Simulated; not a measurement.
BPd₂ under strain

Method: DFT PBEsol, scalar-relativistic, plane waves, PAW. (420 eV cutoff, 8×8×12 k-mesh, Gaussian smearing of 0.10 eV, no spin polarisation)

Reference structure (relaxed):

```yaml
crystal:
  lattice:
    - [4.70097, 0.00000, 0.00000]
    - [0.00000, 5.08149, 0.00000]
    - [0.00000, 0.00000, 3.11680]
  atoms:
    - { symbol: B, position: [0.00000, 0.00000, 0.00000] }
    - { symbol: B, position: [0.50000, 0.50000, 0.50000] }
    - { symbol: Pd, position: [0.25272, 0.34459, 0.00000] }
    - { symbol: Pd, position: [0.74728, 0.65541, 0.00000] }
    - { symbol: Pd, position: [0.75272, 0.15541, 0.50000] }
    - { symbol: Pd, position: [0.24728, 0.84459, 0.50000] }
```

Deformation: uniaxial strain along c, with the lengths of a and b and the atoms relaxed and the angles held, all within the symmetry that the strain leaves. Energies are extrapolated to zero smearing. Stress is positive in compression, on the Cartesian axes of the cell above.

| strain (%) | ΔE (meV/atom) | a (Å) | b (Å) | c (Å) | σxx (GPa) | σyy (GPa) | σzz (GPa) |
| --- | --- | --- | --- | --- | --- | --- | --- |
| -4.5 | 12.6 | 4.780 | 5.161 | 2.977 | 0.00 | 0.00 | 6.88 |
| -3.0 | 5.6 | 4.750 | 5.136 | 3.023 | 0.00 | 0.00 | 4.77 |
| -1.5 | 1.3 | 4.725 | 5.109 | 3.070 | 0.00 | 0.00 | 2.39 |
| +0.0 | 0.0 | 4.701 | 5.081 | 3.117 | 0.00 | 0.00 | -0.01 |
| +1.5 | 1.4 | 4.681 | 5.052 | 3.164 | 0.00 | 0.00 | -2.37 |
| +3.0 | 5.5 | 4.668 | 5.016 | 3.210 | 0.00 | 0.00 | -4.65 |
| +4.5 | 12.0 | 4.661 | 4.976 | 3.257 | 0.01 | -0.01 | -6.90 |

Wall-clock times with 6 atoms in the input, where recorded: PBEsol single point, 29 s; PBEsol cell relaxation (6 runs), 2.9 to 3.6 min each. They ran on one thread of Arm Neoverse V1. Launch command: `dft run input.yaml --threads 1 --pin off --max-ram 2560MiB --backend cpu --events-out ev --progress --plain --runs-dir out`. This isn't a like-for-like benchmark. The hosts were shared, so the times are rough. The program was a development build.
